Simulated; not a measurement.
**SnSe2O6 (P2_1/c) by several functionals**

All numbers come from a plane-wave code. Non-magnetic throughout; all numbers are computed.

The cell is SnSe2O6 (P2_1/c) from a database of computed structures; cell and atoms were relaxed with r2SCAN. Space group P2_1/c (No. 14), monoclinic; a = 4.808 Å, b = 8.586 Å, c = 7.030 Å, β = 111.3° in the conventional setting, 15.02 Å³ an atom. Around Sn lie 6 O at 2.05–2.06 Å; around Se lie 3 O at 1.70–1.72 Å; around O lie 1 Se at 1.70 Å and 1 Sn at 2.06 Å; around O lie 1 Se at 1.71 Å and 1 Sn at 2.05 Å; around O lie 1 Se at 1.72 Å and 1 Sn at 2.05 Å.

```yaml
crystal:
  lattice:
    - [4.80792, 0.00000, -0.02487]
    - [0.00000, 8.58647, 0.00000]
    - [-2.51803, 0.00000, 6.56323]
  atoms:
    - { symbol: Sn, position: [0.50000, 0.50000, 0.50000] }
    - { symbol: Sn, position: [0.50000, 0.00000, 0.00000] }
    - { symbol: Se, position: [0.13778, 0.15038, 0.31238] }
    - { symbol: Se, position: [0.13778, 0.34962, 0.81238] }
    - { symbol: Se, position: [0.86222, 0.84962, 0.68762] }
    - { symbol: Se, position: [0.86222, 0.65038, 0.18762] }
    - { symbol: O, position: [0.41647, 0.06353, 0.25719] }
    - { symbol: O, position: [0.77770, 0.65725, 0.69761] }
    - { symbol: O, position: [0.15078, 0.84606, 0.91977] }
    - { symbol: O, position: [0.84922, 0.34606, 0.58023] }
    - { symbol: O, position: [0.58353, 0.93647, 0.74281] }
    - { symbol: O, position: [0.41647, 0.43647, 0.75719] }
    - { symbol: O, position: [0.84922, 0.15394, 0.08023] }
    - { symbol: O, position: [0.22230, 0.15725, 0.80239] }
    - { symbol: O, position: [0.77770, 0.84275, 0.19761] }
    - { symbol: O, position: [0.58353, 0.56353, 0.24281] }
    - { symbol: O, position: [0.22230, 0.34275, 0.30239] }
    - { symbol: O, position: [0.15078, 0.65394, 0.41977] }
```

Gaps on the r2SCAN cell, each the least over its mesh and the special points:
```
  level  k mesh  gap (eV)      kind                                 edges  least direct gap (eV)
PBE+SOC   6×4×4      3.45  indirect  (0.042, 0, -1/6) → (0.323, 0, 0.318)                   3.77
 r2SCAN   6×4×4      4.00  indirect  (0.042, 0, -1/6) → (0.323, 0, 0.318)                   4.32
  HSE06   4×2×2      4.95  indirect  (0.042, 0, -1/6) → (0.323, 0, 0.318)                   5.28
   PBE0   4×2×2      5.70  indirect  (0.042, 0, -1/6) → (0.323, 0, 0.318)                   6.03
```
Wave cutoffs: 420 eV, 500 eV (r2SCAN).
Points off the special ones are mesh points or PBE's searched band edges, reused at the other levels. PBE's own run along the path (3.47 eV) came before the search for the edges and missed one, so it isn't listed.

HSE06 gives an indirect gap of 4.95 eV, from k = (0.042, 0, -1/6) to k = (0.323, 0, 0.318); the least direct gap is 5.28 eV at k = (1/6, 0, -1/4).

All these functionals give a gap of the same kind, indirect.

Only the levels marked +SOC include spin-orbit coupling.

Coordinates of k points refer to the reciprocal vectors of the primitive cell of the runs.

The meshes of the hybrids are coarse, so their gaps aren't converged to the digits shown.

Cost: 7 timed runs behind this (inputs of 18 atoms) took 6.4 to 72 s of wall time each (median 37 s), on one NVIDIA H100 GPU, with 4 threads of AMD EPYC 7R13 (Zen 3). Of these: r2SCAN single point, 6.4 s; PBE band structure, 11 s; r2SCAN relaxation, 37 s; HSE06 single point, 56 s; PBE relaxation, 60 s; PBE0 single point, 72 s. This isn't a like-for-like benchmark. The hosts were shared, so the times are rough. The program was a development build.
